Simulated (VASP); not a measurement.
The system is ZnCdSe2.

```
Cd Se Zn
1.0
     4.15045    0.00000    0.00000
     0.00000    4.15045    0.00000
     0.00000    0.00000    5.96197
Cd Se Zn
1 2 1
Cartesian
  0.0000 0.0000 0.0000
  2.0752 0.0000 1.6331
  0.0000 2.0752 4.3289
  2.0752 2.0752 2.9810
```

The cell comes from a database or a generator and needn't be the stable form of this composition.

Base run:

| Property | Result |
| --- | --- |
| Program | VASP 6.6.1 |
| Functional | HSE(alpha, omega) |
| Potentials or basis | VASP PAW PBE potentials, release 64 (Cd, Se, Zn) |
| Cutoff | 520 eV |
| k mesh | 4 × 4 × 3 |
| Occupations | fermi-dirac, width 0.05 eV |
| Spin | no spin polarisation |

Its results: band gap on the k mesh 2.96 eV, direct; pressure -0.3 GPa; largest force 0.134 eV/Å.

Q: After a change of settings the same cell gave: band gap on the k mesh 1.39 eV, direct; pressure 1.2 GPa; largest force 0.050 eV/Å. Which change was it?
A. share of exact exchange from 0.5 to 0.2
B. share of exact exchange from 0.5 to 0.1
C. share of exact exchange from 0.5 to 0.15
D. share of exact exchange from 0.5 to 0.05

A: C.

Caveats: the PAW data sets were made with another functional, which shifts forces and pressure a little.

Time and hardware: 8 timed runs behind this (HSE(alpha single point; inputs of 4 atoms) took 7.7 to 12 min of wall time each (median 11 min), on one MPI rank of Intel Xeon 6975P-C (Granite Rapids). Launch command: `mpirun -np 1 vasp_std > vasp.out`. The hosts were shared with other jobs.
